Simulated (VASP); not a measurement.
# TiB (F-43m) in VASP: further runs

One crystal, TiB, is run at these levels: PBE; tasks: single point, relaxation of cell and atoms.

Everything below comes from runs of VASP 6.6.1. Logs are shortened: lines on timing, memory, paths and dates and some standing lists are left out, and cuts for length are marked.

## Step 1: Starting point

It takes space group F-43m (No. 216, cubic). Conventional cell: a = 4.959 Å, b = 4.959 Å, c = 4.959 Å, α = 90.00°, β = 90.00°, γ = 90.00°. Around Ti (site symmetry -43m) lie 4 B at 2.15 Å. Around B (site symmetry -43m) lie 4 Ti at 2.15 Å.

## Step 2: Single point, PBE

File INCAR:

```
SYSTEM = TiB
ALGO = Fast
EDIFF = 1E-7
ENCUT = 520
GGA = PE
ISIF = 2
ISMEAR = 1
LASPH = .TRUE.
LCHARG = .FALSE.
LREAL = .FALSE.
LWAVE = .FALSE.
NBANDS = 14
NELM = 100
PREC = Accurate
SIGMA = 0.15
```

File KPOINTS:

```
k-points
0
G
  8 8 8
  0 0 0
```

File POSCAR:

```
TiB
1.0
    0.0000000000      2.4796241504      2.4796241504
    2.4796241504      0.0000000000      2.4796241504
    2.4796241504      2.4796241504      0.0000000000
Ti B
1 1
Direct
    0.2500000000      0.2500000000      0.2500000000
    0.0000000000      0.0000000000      0.0000000000
```

Potentials or basis: VASP PAW PBE potentials, release 64 (Ti_sv, B).

Run with:

```sh
cat potpaw_PBE.64/Ti_sv/POTCAR potpaw_PBE.64/B/POTCAR > POTCAR
mpirun -np 1 vasp_std > vasp.out
```

OUTCAR:

```text
SYSTEM = TiB
   EDIFF = 1E-7
   ENCUT = 520
   GGA = PE
   ISIF = 2
   ISMEAR = 1
   LASPH = .TRUE.
   LREAL = .FALSE.
   NELM = 100
   PREC = Accurate

 ion  position               nearest neighbor table
   1  0.250  0.250  0.250-   2 2.15   2 2.15   2 2.15   2 2.15
   2  0.000  0.000  0.000-   1 2.15   1 2.15   1 2.15   1 2.15

  LATTYP: Found a face centered cubic cell.
 ALAT       =     4.9592483008

  Lattice vectors:

 A1 = (   0.0000000000,   2.4796241504,   2.4796241504)
 A2 = (   2.4796241504,   0.0000000000,   2.4796241504)
 A3 = (   2.4796241504,   2.4796241504,   0.0000000000)

Analysis of symmetry for initial positions (statically):
=====================================================================
 Subroutine PRICEL returns:
 Original cell was already a primitive cell.

 Routine SETGRP: Setting up the symmetry group for a
 face centered cubic supercell.

 Subroutine GETGRP returns: Found 24 space group operations
 (whereof 24 operations were pure point group operations)
 out of a pool of 48 trial point group operations.

The static configuration has the point symmetry T_d .

Analysis of symmetry for dynamics (positions and initial velocities):
=====================================================================
 Subroutine PRICEL returns:
 Original cell was already a primitive cell.

 Routine SETGRP: Setting up the symmetry group for a
 face centered cubic supercell.

 Subroutine GETGRP returns: Found 24 space group operations
 (whereof 24 operations were pure point group operations)
 out of a pool of 48 trial point group operations.

The dynamic configuration has the point symmetry T_d .

 Subroutine INISYM returns: Found 24 space group operations
 (whereof 24 operations are pure point group operations),
 and found     1 'primitive' translations

----------------------------------------------------------------------------------------

                                     Primitive cell

  volume of cell :      30.4921

  direct lattice vectors                    reciprocal lattice vectors
     0.000000000  2.479624150  2.479624150    -0.201643463  0.201643463  0.201643463
     2.479624150  0.000000000  2.479624150     0.201643463 -0.201643463  0.201643463
     2.479624150  2.479624150  0.000000000     0.201643463  0.201643463 -0.201643463

  length of vectors
     3.506718103  3.506718103  3.506718103     0.349256722  0.349256722  0.349256722

  position of ions in fractional coordinates (direct lattice)
     0.250000000  0.250000000  0.250000000
     0.000000000  0.000000000  0.000000000

  ion indices of the primitive-cell ions
   primitive index   ion index
                 1           1
                 2           2

----------------------------------------------------------------------------------------

 KPOINTS: k-points

Automatic generation of k-mesh.
 Grid dimensions read from file:
 generate k-points for:    8    8    8

 Generating k-lattice:

  Cartesian coordinates                     Fractional coordinates (reciprocal lattice)
    -0.025205433  0.025205433  0.025205433     0.125000000  0.000000000  0.000000000
     0.025205433 -0.025205433  0.025205433     0.000000000  0.125000000  0.000000000
     0.025205433  0.025205433 -0.025205433     0.000000000  0.000000000  0.125000000

  Length of vectors
     0.043657090  0.043657090  0.043657090

  Shift w.r.t. Gamma in fractional coordinates (k-lattice)
     0.000000000  0.000000000  0.000000000

 Subroutine IBZKPT returns following result:
 ===========================================

 Found     29 irreducible k-points:

 Following reciprocal coordinates:
            Coordinates               Weight
  0.000000  0.000000  0.000000      1.000000
  0.125000  0.000000  0.000000      8.000000
  0.250000  0.000000  0.000000      8.000000
  0.375000  0.000000  0.000000      8.000000
  0.500000  0.000000  0.000000      4.000000
  0.125000  0.125000  0.000000      6.000000
[... 16 lines left out ...]
  0.500000  0.250000  0.125000     48.000000
 -0.375000  0.250000  0.125000     24.000000
 [... further k-points ...]
   k-points           NKPTS =     29   k-points in BZ     NKDIM =     29   number of bands    NBANDS=     14
   number of dos      NEDOS =    301   number of ions     NIONS =      2
   total plane-waves  NPLWV =  21952
   dimension x,y,z NGX =    28 NGY =   28 NGZ =   28
   dimension x,y,z NGXF=    56 NGYF=   56 NGZF=   56
   ions per type =               1   1
   NGX,Y,Z   is equivalent  to a cutoff of  13.27, 13.27, 13.27 a.u.
   NGXF,Y,Z  is equivalent  to a cutoff of  26.55, 26.55, 26.55 a.u.
 SYSTEM =  TiB
   PREC   = accura    normal or accurate (medium, high low for compatibility)
   ISTART =      0    job   : 0-new  1-cont  2-samecut
   ICHARG =      2    charge: 1-file 2-atom 10-const
   ISPIN  =      1    spin polarized calculation?
   LNONCOLLINEAR =      F non collinear calculations
   LSORBIT =      F    spin-orbit coupling
   LASPH  =      T    aspherical Exc in radial PAW
   ENCUT  =  520.0 eV  38.22 Ry    6.18 a.u.   6.52  6.52  6.52*2*pi/ulx,y,z
   NELM   =    100;   NELMIN=  2; NELMDL= -5     # of ELM steps
   EDIFF  = 0.1E-06   stopping-criterion for ELM
   LREAL  =      F    real-space projection
   EDIFFG = 0.1E-05   stopping-criterion for IOM
   NSW    =      0    number of steps for IOM
   IBRION =     -1    ionic relax: 0-MD 1-quasi-New 2-CG
   NFREE  =      0    steps in history (QN), initial steepest desc. (CG)
   ISIF   =      2    stress and relaxation
   ISYM   =      2    0-nonsym 1-usesym 2-fastsym
   POTIM  = 0.5000    time-step for ionic-motion
   TEBEG  =    0.0;   TEEND  =   0.0 temperature during run
   PSTRESS=    0.0 pullay stress
   NELECT =      15.0000    total number of electrons
   NUPDOWN=      -1.0000    fix difference up-down
   EMIN   =  10.00;   EMAX   =-10.00  energy-range for DOS
   EFERMI =   0.00;   METHOD = LEGACY
   ISMEAR =     1;   SIGMA  =   0.15  broadening in eV -4-tet -1-fermi 0-gaus
   EFERMI_NEDOS =   21; number of points for ismear=-14 and -15
   IALGO  =     68    algorithm
   IMIX   =      4    mixing-type and parameters
     AMIX     =   0.40;   BMIX     =  1.00
     AMIX_MAG =   1.60;   BMIX_MAG =  1.00
  volume/ion in A,a.u.               =      15.25       102.89
  Fermi-wavevector in a.u.,A,eV,Ry     =   1.292338  2.442164 22.723595  1.670137
  Thomas-Fermi vector in A             =   2.424052
   LORBIT       =      0    0 simple, 1 ext, 2 COOP (PROOUT), +10 PAW based schemes
   GGA     = PE    functional components
   LHFCALC =     F    Hartree Fock is set to
   AEXX    =    0.0000 exact exchange contribution
   IVDW    =     0    specifies the selected vdW correction
   LEPSILON=     F    determine dielectric tensor
   LRPA    =     F    only Hartree local field effects (RPA)
 non-spin polarized calculation
 RMM-DIIS sequential band-by-band and
 Methfessel and Paxton  Order N= 1 SIGMA  =   0.15
  energy-cutoff  :      520.00
  volume of cell :       30.49
 maximum number of plane-waves:       869
 NGX is ok and might be reduce to    28
   NGX = 13   NGY = 13   NGZ = 13

 number of electron      15.0000004 magnetization

 Free energy of the ion-electron system (eV)
  ---------------------------------------------------
  ext. energy  EPLUGINS =         0.00000000
  ---------------------------------------------------
  free energy    TOTEN  =       -13.11265609 eV

  energy without entropy =      -13.10778981  energy(sigma->0) =      -13.11103400

 E-fermi :   4.5735     XC(G=0): -10.4334

 val. band max:        4.5492811118   @ k =  -0.3750   0.2500   0.1250
 cond. band min:       4.5806019565   @ k =  -0.3750   0.2500   0.0000
 fundamental gap:      0.0313208447
 Fermi energy:         4.5734610412

 k-point     1 :       0.0000    0.0000    0.0000
  band No.  band energies     occupation
      1     -51.5614      2.00000
      2     -27.7741      2.00000
      3     -27.7741      2.00000
      4     -27.7741      2.00000
      5      -3.1145      2.00000
      6       3.6331      2.00000
      7       3.6331      2.00000
      8       3.6331      2.00000
      9       6.7627     -0.00000
     10       6.7627     -0.00000
     11      12.7314      0.00000
     12      13.0000      0.00000
     13      13.0000      0.00000
     14      13.0000      0.00000

 k-point     2 :       0.1250    0.0000    0.0000
  band No.  band energies     occupation
      1     -51.5596      2.00000
      2     -27.7925      2.00000
      3     -27.7770      2.00000
      4     -27.7770      2.00000
      5      -2.8605      2.00000
      6       3.4327      2.00000
      7       3.7313      2.00000
      8       3.7313      2.00000
      9       6.7014     -0.00000
     10       6.7014     -0.00000
     11      12.1047      0.00000
     12      12.8024      0.00000
     13      12.8024      0.00000
     14      13.3116      0.00000

 k-point     3 :       0.2500    0.0000    0.0000
  band No.  band energies     occupation
      1     -51.5554      2.00000
      2     -27.8365      2.00000
      3     -27.7838      2.00000
      4     -27.7838      2.00000
      5      -2.1683      2.00000
      6       2.9841      2.00000
      7       3.9305      2.00000
      8       3.9305      2.00000
      9       6.6858     -0.00000
     10       6.6858     -0.00000
     11      10.3026      0.00000
     12      12.2067      0.00000
     13      12.2067      0.00000
     14      14.3154      0.00000
[... 324 lines left out ...]
 k-point    23 :       0.5000    0.2500    0.1250
  band No.  band energies     occupation
      1     -51.5488      2.00000
      2     -27.8720      2.00000
      3     -27.8208      2.00000
      4     -27.8000      2.00000
      5      -0.8480      2.00000
      6       2.6650      2.00000
      7       3.7925      2.00000
      8       4.4931      1.77821
      9       6.4047     -0.00000
     10       7.2180     -0.00000
     11       8.2326      0.00000
     12       9.8466      0.00000
     13      11.0458      0.00000
     14      15.0108      0.00000

 k-point    24 :      -0.3750    0.2500    0.1250
  band No.  band energies     occupation
      1     -51.5474      2.00000
      2     -27.8825      2.00000
      3     -27.8251      2.00000
      4     -27.8042      2.00000
      5      -0.4770      2.00000
      6       2.6773      2.00000
      7       3.7007      2.00000
      8       4.5493      1.26895
      9       6.5152     -0.00000
     10       7.1243     -0.00000
     11       7.7329      0.00000
     12       9.8523      0.00000
     13      10.4376      0.00000
     14      14.8160      0.00000

 [... further k-points ...]

------------------------ aborting loop because EDIFF is reached ----------------------------------------

  FORCE on cell =-STRESS in cart. coord.  units (eV):
  Direction    XX          YY          ZZ          XY          YZ          ZX
  --------------------------------------------------------------------------------------
  -------------------------------------------------------------------------------------
  Total        0.0079483      0.0079483      0.0079483     -0.0000000      0.0000000      0.0000000
  in kB        0.4176332      0.4176332      0.4176332     -0.0000000      0.0000000      0.0000000
  external PRESSURE =       0.4176332 kB  Pullay stress =       0.0000000 kB

 VOLUME and BASIS-vectors are now :
 -----------------------------------------------------------------------------
  energy-cutoff  :      520.00
  volume of cell :       30.49
      direct lattice vectors                 reciprocal lattice vectors
     0.000000000  2.479624150  2.479624150    -0.201643463  0.201643463  0.201643463
     2.479624150  0.000000000  2.479624150     0.201643463 -0.201643463  0.201643463
     2.479624150  2.479624150  0.000000000     0.201643463  0.201643463 -0.201643463

 POSITION                                       TOTAL-FORCE (eV/Angst)
 -----------------------------------------------------------------------------------
      1.23981      1.23981      1.23981        -0.000000     -0.000000     -0.000000
      0.00000      0.00000      0.00000         0.000000      0.000000      0.000000
 -----------------------------------------------------------------------------------
    total drift:                               -0.000001     -0.000001     -0.000001

  FREE ENERGIE OF THE ION-ELECTRON SYSTEM (eV)
  ---------------------------------------------------
  free  energy   TOTEN  =       -13.1126560950 eV

  energy  without entropy=      -13.1077898055  energy(sigma->0) =      -13.11103400
```

It took 18 s on 1 thread of Intel Xeon 6975P-C (Granite Rapids), shared host; peak memory 0.15 GiB.

Results:

```
Free energy            : -13.1127 eV
Pressure               : 0.0 GPa
Band gap on the k mesh : none (metal or under the smearing width)
```

## Step 3: Relaxation of cell and atoms, PBE

This run uses another cell than the first one, of 9.27 Å³/atom, 0.608 times its volume.

File INCAR:

```
  PREC = Accurate
  ENCUT = 600
  EDIFF = 1E-6
  ISMEAR = 1
  SIGMA = 0.15
  LREAL = False
  LASPH = True
  NELM = 100
  ALGO = Normal
  ISIF = 3
  LWAVE = False
  LCHARG = False
  GGA = PE
  IBRION = 2
  NSW = 60
  EDIFFG = -0.02
```

File KPOINTS:

```
Automatic mesh
0
Gamma
  8 8 8
```

File POSCAR:

```
TiB
1.0
    0.0000000000      2.1010000000      2.1010000000
    2.1010000000      0.0000000000      2.1010000000
    2.1010000000      2.1010000000      0.0000000000
Ti B
1 1
Direct
    0.2500000000      0.2500000000      0.2500000000
    0.0000000000      0.0000000000      0.0000000000
```

Potentials or basis: VASP PAW PBE potentials, release 64 (Ti_sv, B).

Run with:

```sh
cat potpaw_PBE.64/Ti_sv/POTCAR potpaw_PBE.64/B/POTCAR > POTCAR
mpirun -np 1 vasp_std > vasp.out
```

It took 25 s on 1 thread of Intel Xeon 6975P-C (Granite Rapids), shared host; peak memory 0.14 GiB.

It converged, with:

| Quantity | Value |
| --- | --- |
| Free energy | -13.1024 eV |
| Relaxed volume | 15.20 Å³/atom |
| Relaxed cell | a = 3.503 Å, b = 3.503 Å, c = 3.503 Å, α = 60.00°, β = 60.00°, γ = 60.00° |
| Space group after relaxing (to 0.05 Å) | F-43m (No. 216) |
| Energy gained by relaxing | 1539.4 meV/atom |
| Ionic steps | 20 |
| Pressure after relaxing | 0.1 GPa |
| Band gap on the k mesh | none (metal or under the smearing width) |

The path:
| step | energy change (eV) | largest force (eV/Å) | pressure (GPa) | volume (Å³) |
| --- | --- | --- | --- | --- |
| 1 | 0.0000 | 0.0000 | 119.46 | 18.55 |
| 2 | -1.9991 | 0.0000 | -18.98 | 43.99 |
| 3 | -3.0784 | 0.0000 | -0.66 | 30.64 |
| 4 | -3.0788 | 0.0000 | 0.26 | 30.35 |
| 5 | -3.0788 | 0.0000 | 0.28 | 30.35 |
| 6 | -3.0788 | 0.0000 | 0.25 | 30.35 |
| 7 | -3.0788 | 0.0000 | 0.26 | 30.35 |
| 8 | -3.0788 | 0.0000 | 0.26 | 30.35 |
| 9 | -3.0788 | 0.0000 | 0.26 | 30.35 |
| 10 | -3.0788 | 0.0000 | 0.26 | 30.35 |
| 11 | -3.0788 | 0.0000 | 0.26 | 30.35 |
| 12 | -3.0788 | 0.0000 | 0.26 | 30.35 |
| 13 | -3.0788 | 0.0000 | 0.26 | 30.35 |
| 14 | -3.0788 | 0.0000 | 0.26 | 30.35 |
| 15 | -3.0788 | 0.0000 | 0.26 | 30.36 |
| 16 | -3.0788 | 0.0000 | 0.23 | 30.36 |
| 17 | -3.0788 | 0.0000 | 0.27 | 30.36 |
| 18 | -3.0788 | 0.0000 | 0.25 | 30.37 |
| 19 | -3.0788 | 0.0000 | 0.23 | 30.38 |
| 20 | -3.0788 | 0.0000 | 0.11 | 30.40 |

Final structure:
```cif
data_structure
_symmetry_space_group_name_H-M 'P 1'
_symmetry_Int_Tables_number 1
_cell_length_a 3.5034
_cell_length_b 3.5034
_cell_length_c 3.5034
_cell_angle_alpha 60.000
_cell_angle_beta 60.000
_cell_angle_gamma 60.000
_cell_volume 30.40
loop_
_atom_site_label
_atom_site_type_symbol
_atom_site_fract_x
_atom_site_fract_y
_atom_site_fract_z
_atom_site_occupancy
Ti1 Ti 0.25000 0.25000 0.25000 1
B1 B 0.00000 0.00000 0.00000 1
```

Levels at points of the mesh, in eV from the Fermi level:
| k point | band 4 | band 5 | band 6 | band 7 | band 8 | band 9 | band 10 | band 11 |
| --- | --- | --- | --- | --- | --- | --- | --- | --- |
| (0.00, 0.00, 0.00) | -32.34 | -7.69 | -0.94 | -0.94 | -0.94 | 2.20 | 2.20 | 8.17 |
| (0.50, 0.00, 0.00) | -32.36 | -5.42 | -2.24 | -0.51 | -0.51 | 2.59 | 2.59 | 3.25 |
| (0.50, 0.50, 0.00) | -32.39 | -4.62 | -2.74 | 0.71 | 0.90 | 0.90 | 2.89 | 3.80 |

Caveat: the volume moved by over 15 % at a fixed basis, so the end points are rough; the volume moved by +64 % from the deposited cell, more than functionals usually miss.
